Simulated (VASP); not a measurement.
# BN (F-43m) in VASP: a series of runs

Runs on BN. Level: PBE. Tasks: single point, relaxation of cell and atoms.

Everything below comes from runs of VASP 6.6.1. Logs are shortened: lines on timing, memory, paths and dates and some standing lists are left out, and cuts for length are marked.

**Experimental background.**

From a printed reference work, monograph, for a bulk crystal of BN at 300 K: band gap 6.4 eV (indirect).

The runs below are set against these values where they give the same quantity.

## Step 1: The cell of the first run

It takes space group F-43m (No. 216, cubic). Conventional cell: a = 3.625 Å, b = 3.625 Å, c = 3.625 Å, α = 90.00°, β = 90.00°, γ = 90.00°. Within 2.1 Å of B (site symmetry -43m) lie 4 N at 1.57 Å. Within 2.1 Å of N (site symmetry -43m) lie 4 B at 1.57 Å.

## Step 2: Single point, PBE

The input, INCAR:

```
SYSTEM = BN
PREC = Accurate
ENCUT = 520
EDIFF = 1E-7
ISMEAR = 0
SIGMA = 0.02
LREAL = .False.
LASPH = .True.
NELM = 100
ALGO = Normal
ISIF = 2
LWAVE = .False.
LCHARG = .True.
GGA = PE
LELF = .True.
LVHAR = .True.
NBANDS = 11
```

The input, KPOINTS:

```
regular mesh
0
Gamma
  12 12 12
  0 0 0
```

The input, POSCAR:

```
BN
1.0
    0.0000000000      1.8123266323      1.8123266323
    1.8123266323      0.0000000000      1.8123266323
    1.8123266323      1.8123266323      0.0000000000
B N
1 1
Direct
    0.0000000000      0.0000000000      0.0000000000
    0.7500000000      0.7500000000      0.7500000000
```

Potentials or basis: VASP PAW PBE potentials, release 64 (B, N).

Launch:

```bash
> cat potpaw_PBE.64/B/POTCAR potpaw_PBE.64/N/POTCAR > POTCAR
> mpirun -np 1 vasp_std > vasp.out
```

OUTCAR:

```text
SYSTEM = BN
   PREC = Accurate
   ENCUT = 520
   EDIFF = 1E-7
   ISMEAR = 0
   LREAL = .False.
   LASPH = .True.
   NELM = 100
   ISIF = 2
   GGA = PE

 ion  position               nearest neighbor table
   1  0.000  0.000  0.000-   2 1.57   2 1.57   2 1.57   2 1.57
   2  0.750  0.750  0.750-   1 1.57   1 1.57   1 1.57   1 1.57

  LATTYP: Found a face centered cubic cell.
 ALAT       =     3.6246532646

  Lattice vectors:

 A1 = (   0.0000000000,   1.8123266323,   1.8123266323)
 A2 = (   1.8123266323,   0.0000000000,   1.8123266323)
 A3 = (   1.8123266323,   1.8123266323,   0.0000000000)

Analysis of symmetry for initial positions (statically):
=====================================================================
 Subroutine PRICEL returns:
 Original cell was already a primitive cell.

 Routine SETGRP: Setting up the symmetry group for a
 face centered cubic supercell.

 Subroutine GETGRP returns: Found 24 space group operations
 (whereof 24 operations were pure point group operations)
 out of a pool of 48 trial point group operations.

The static configuration has the point symmetry T_d .

Analysis of symmetry for dynamics (positions and initial velocities):
=====================================================================
 Subroutine PRICEL returns:
 Original cell was already a primitive cell.

 Routine SETGRP: Setting up the symmetry group for a
 face centered cubic supercell.

 Subroutine GETGRP returns: Found 24 space group operations
 (whereof 24 operations were pure point group operations)
 out of a pool of 48 trial point group operations.

The dynamic configuration has the point symmetry T_d .

 Subroutine INISYM returns: Found 24 space group operations
 (whereof 24 operations are pure point group operations),
 and found     1 'primitive' translations

----------------------------------------------------------------------------------------

                                     Primitive cell

  volume of cell :      11.9053

  direct lattice vectors                    reciprocal lattice vectors
     0.000000000  1.812326632  1.812326632    -0.275888458  0.275888458  0.275888458
     1.812326632  0.000000000  1.812326632     0.275888458 -0.275888458  0.275888458
     1.812326632  1.812326632  0.000000000     0.275888458  0.275888458 -0.275888458

  length of vectors
     2.563016903  2.563016903  2.563016903     0.477852826  0.477852826  0.477852826

  position of ions in fractional coordinates (direct lattice)
     0.000000000  0.000000000  0.000000000
     0.750000000  0.750000000  0.750000000

  ion indices of the primitive-cell ions
   primitive index   ion index
                 1           1
                 2           2

----------------------------------------------------------------------------------------

 KPOINTS: regular mesh

Automatic generation of k-mesh.
 Grid dimensions read from file:
 generate k-points for:   12   12   12

 Generating k-lattice:

  Cartesian coordinates                     Fractional coordinates (reciprocal lattice)
    -0.022990705  0.022990705  0.022990705     0.083333333  0.000000000  0.000000000
     0.022990705 -0.022990705  0.022990705     0.000000000  0.083333333  0.000000000
     0.022990705  0.022990705 -0.022990705     0.000000000  0.000000000  0.083333333

  Length of vectors
     0.039821069  0.039821069  0.039821069

  Shift w.r.t. Gamma in fractional coordinates (k-lattice)
     0.000000000  0.000000000  0.000000000

 Subroutine IBZKPT returns following result:
 ===========================================

 Found     72 irreducible k-points:

 Following reciprocal coordinates:
            Coordinates               Weight
  0.000000  0.000000  0.000000      1.000000
  0.083333  0.000000  0.000000      8.000000
  0.166667  0.000000  0.000000      8.000000
  0.250000  0.000000  0.000000      8.000000
  0.333333  0.000000  0.000000      8.000000
  0.416667  0.000000  0.000000      8.000000
[... 16 lines left out ...]
  0.500000  0.166667  0.000000     24.000000
 -0.416667  0.166667  0.000000     24.000000
 [... further k-points ...]
   k-points           NKPTS =     72   k-points in BZ     NKDIM =     72   number of bands    NBANDS=     11
   number of dos      NEDOS =    301   number of ions     NIONS =      2
   total plane-waves  NPLWV =   8000
   dimension x,y,z NGX =    20 NGY =   20 NGZ =   20
   dimension x,y,z NGXF=    40 NGYF=   40 NGZF=   40
   ions per type =               1   1
   NGX,Y,Z   is equivalent  to a cutoff of  12.97, 12.97, 12.97 a.u.
   NGXF,Y,Z  is equivalent  to a cutoff of  25.95, 25.95, 25.95 a.u.
 SYSTEM =  BN
   PREC   = accura    normal or accurate (medium, high low for compatibility)
   ISTART =      0    job   : 0-new  1-cont  2-samecut
   ICHARG =      2    charge: 1-file 2-atom 10-const
   ISPIN  =      1    spin polarized calculation?
   LNONCOLLINEAR =      F non collinear calculations
   LSORBIT =      F    spin-orbit coupling
   LASPH  =      T    aspherical Exc in radial PAW
   ENCUT  =  520.0 eV  38.22 Ry    6.18 a.u.   4.77  4.77  4.77*2*pi/ulx,y,z
   NELM   =    100;   NELMIN=  2; NELMDL= -5     # of ELM steps
   EDIFF  = 0.1E-06   stopping-criterion for ELM
   LREAL  =      F    real-space projection
   EDIFFG = 0.1E-05   stopping-criterion for IOM
   NSW    =      0    number of steps for IOM
   IBRION =     -1    ionic relax: 0-MD 1-quasi-New 2-CG
   NFREE  =      0    steps in history (QN), initial steepest desc. (CG)
   ISIF   =      2    stress and relaxation
   ISYM   =      2    0-nonsym 1-usesym 2-fastsym
   POTIM  = 0.5000    time-step for ionic-motion
   TEBEG  =    0.0;   TEEND  =   0.0 temperature during run
   PSTRESS=    0.0 pullay stress
   NELECT =       8.0000    total number of electrons
   NUPDOWN=      -1.0000    fix difference up-down
   EMIN   =  10.00;   EMAX   =-10.00  energy-range for DOS
   EFERMI =   0.00;   METHOD = LEGACY
   ISMEAR =     0;   SIGMA  =   0.02  broadening in eV -4-tet -1-fermi 0-gaus
   EFERMI_NEDOS =   21; number of points for ismear=-14 and -15
   IALGO  =     38    algorithm
   IMIX   =      4    mixing-type and parameters
     AMIX     =   0.40;   BMIX     =  1.00
     AMIX_MAG =   1.60;   BMIX_MAG =  1.00
  volume/ion in A,a.u.               =       5.95        40.17
  Fermi-wavevector in a.u.,A,eV,Ry     =   1.433920  2.709717 27.975313  2.056128
  Thomas-Fermi vector in A             =   2.553386
   LORBIT       =      0    0 simple, 1 ext, 2 COOP (PROOUT), +10 PAW based schemes
   GGA     = PE    functional components
   LHFCALC =     F    Hartree Fock is set to
   AEXX    =    0.0000 exact exchange contribution
   IVDW    =     0    specifies the selected vdW correction
   LEPSILON=     F    determine dielectric tensor
   LRPA    =     F    only Hartree local field effects (RPA)
 non-spin polarized calculation
 Gauss-broadening in eV      SIGMA  =   0.02
  energy-cutoff  :      520.00
  volume of cell :       11.91
 maximum number of plane-waves:       332
   NGX =  9   NGY =  9   NGZ =  9

 number of electron       7.9999999 magnetization

 Free energy of the ion-electron system (eV)
  ---------------------------------------------------
  ext. energy  EPLUGINS =         0.00000000
  ---------------------------------------------------
  free energy    TOTEN  =       -17.45101207 eV

  energy without entropy =      -17.45101207  energy(sigma->0) =      -17.45101207

 E-fermi :   7.4066     XC(G=0): -12.7826

 val. band max:        7.3047080487   @ k =   0.0000   0.0000   0.0000
 cond. band min:      11.7555549328   @ k =   0.5000   0.5000   0.0000
 fundamental gap:      4.4508468841
 Fermi energy:         7.4065592951

 k-point     1 :       0.0000    0.0000    0.0000
  band No.  band energies     occupation
      1     -12.8353      2.00000
      2       7.3047      2.00000
      3       7.3047      2.00000
      4       7.3047      2.00000
      5      16.0865      0.00000
      6      16.0865      0.00000
      7      16.0865      0.00000
      8      17.5242      0.00000
      9      31.9070      0.00000
     10      34.9758      0.00000
     11      34.9758      0.00000

 k-point     2 :       0.0833    0.0000    0.0000
  band No.  band energies     occupation
      1     -12.6673      2.00000
      2       6.3971      2.00000
      3       7.1256      2.00000
      4       7.1256      2.00000
      5      16.2844      0.00000
      6      16.3582      0.00000
      7      16.3582      0.00000
      8      18.0940      0.00000
      9      31.7208      0.00000
     10      32.7800      0.00000
     11      32.7800      0.00000

 k-point     3 :       0.1667    0.0000    0.0000
  band No.  band energies     occupation
      1     -12.1698      2.00000
      2       4.3093      2.00000
      3       6.6896      2.00000
      4       6.6896      2.00000
      5      16.5801      0.00000
      6      16.9901      0.00000
      7      16.9901      0.00000
      8      19.4304      0.00000
      9      31.1953      0.00000
     10      31.2336      0.00000
     11      31.2336      0.00000

 k-point     4 :       0.2500    0.0000    0.0000
  band No.  band energies     occupation
      1     -11.3664      2.00000
      2       1.8582      2.00000
      3       6.1860      2.00000
      4       6.1860      2.00000
      5      16.8674      0.00000
      6      17.5951      0.00000
      7      17.5951      0.00000
      8      20.7702      0.00000
      9      30.6534      0.00000
     10      30.8292      0.00000
     11      30.8292      0.00000

 k-point     5 :       0.3333    0.0000    0.0000
  band No.  band energies     occupation
      1     -10.3210      2.00000
      2      -0.5151      2.00000
      3       5.7562      2.00000
      4       5.7562      2.00000
      5      17.1188      0.00000
      6      17.9086      0.00000
      7      17.9086      0.00000
      8      21.7450      0.00000
      9      30.4241      0.00000
     10      31.6126      0.00000
     11      31.6126      0.00000
[... 211 lines left out ...]
 k-point    21 :       0.3333    0.1667    0.0000
  band No.  band energies     occupation
      1     -10.4882      2.00000
      2       1.2567      2.00000
      3       4.5569      2.00000
      4       4.8331      2.00000
      5      15.3634      0.00000
      6      19.5008      0.00000
      7      20.0316      0.00000
      8      20.0437      0.00000
      9      26.6911      0.00000
     10      33.6028      0.00000
     11      35.3312      0.00000

 k-point    22 :       0.4167    0.1667    0.0000
  band No.  band energies     occupation
      1      -9.4326      2.00000
      2      -0.8189      2.00000
      3       4.1891      2.00000
      4       4.3742      2.00000
      5      15.7709      0.00000
      6      19.6285      0.00000
      7      20.1199      0.00000
      8      20.9885      0.00000
      9      27.5992      0.00000
     10      33.3823      0.00000
     11      35.5964      0.00000

 k-point    23 :       0.5000    0.1667    0.0000
  band No.  band energies     occupation
      1      -8.4775      2.00000
      2      -2.3588      2.00000
      3       3.6074      2.00000
      4       4.4461      2.00000
      5      16.1267      0.00000
      6      19.5587      0.00000
      7      19.8800      0.00000
      8      22.2821      0.00000
      9      27.9735      0.00000
     10      33.5545      0.00000
     11      34.8008      0.00000

 k-point    24 :      -0.4167    0.1667    0.0000
  band No.  band energies     occupation
      1      -8.2954      2.00000
      2      -2.6237      2.00000
      3       3.2085      2.00000
      4       4.7583      2.00000
      5      16.5774      0.00000
      6      19.4116      0.00000
      7      19.4875      0.00000
      8      22.8914      0.00000
      9      28.2603      0.00000
     10      32.5569      0.00000
     11      33.8251      0.00000

 [... further k-points ...]
[... 5 lines left out ...]
  --------------------------------------------------------------------------------------
  -------------------------------------------------------------------------------------
  Total        0.0184335      0.0184335      0.0184335     -0.0000000      0.0000000      0.0000000
  in kB        2.4807284      2.4807284      2.4807284     -0.0000000      0.0000000      0.0000000
  external PRESSURE =       2.4807284 kB  Pullay stress =       0.0000000 kB

 VOLUME and BASIS-vectors are now :
 -----------------------------------------------------------------------------
  energy-cutoff  :      520.00
  volume of cell :       11.91
      direct lattice vectors                 reciprocal lattice vectors
     0.000000000  1.812326632  1.812326632    -0.275888458  0.275888458  0.275888458
     1.812326632  0.000000000  1.812326632     0.275888458 -0.275888458  0.275888458
     1.812326632  1.812326632  0.000000000     0.275888458  0.275888458 -0.275888458

 POSITION                                       TOTAL-FORCE (eV/Angst)
 -----------------------------------------------------------------------------------
      0.00000      0.00000      0.00000        -0.000000     -0.000000     -0.000000
      2.71849      2.71849      2.71849         0.000000      0.000000      0.000000
 -----------------------------------------------------------------------------------
    total drift:                               -0.000000     -0.000000     -0.000000

  FREE ENERGIE OF THE ION-ELECTRON SYSTEM (eV)
  ---------------------------------------------------
  free  energy   TOTEN  =       -17.4510120729 eV

  energy  without entropy=      -17.4510120729  energy(sigma->0) =      -17.45101207
```

Wall time 8.6 s (1 thread of Intel Xeon Platinum 8259CL at 2.50GHz (Skylake/Cascade Lake), shared host); peak memory 0.12 GiB.

What came out:

- Free energy: -17.4510 eV
- Pressure: 0.2 GPa
- Band gap on the k mesh: 4.45 eV, indirect (least direct gap 8.78 eV)

[end of part 1 of 2]
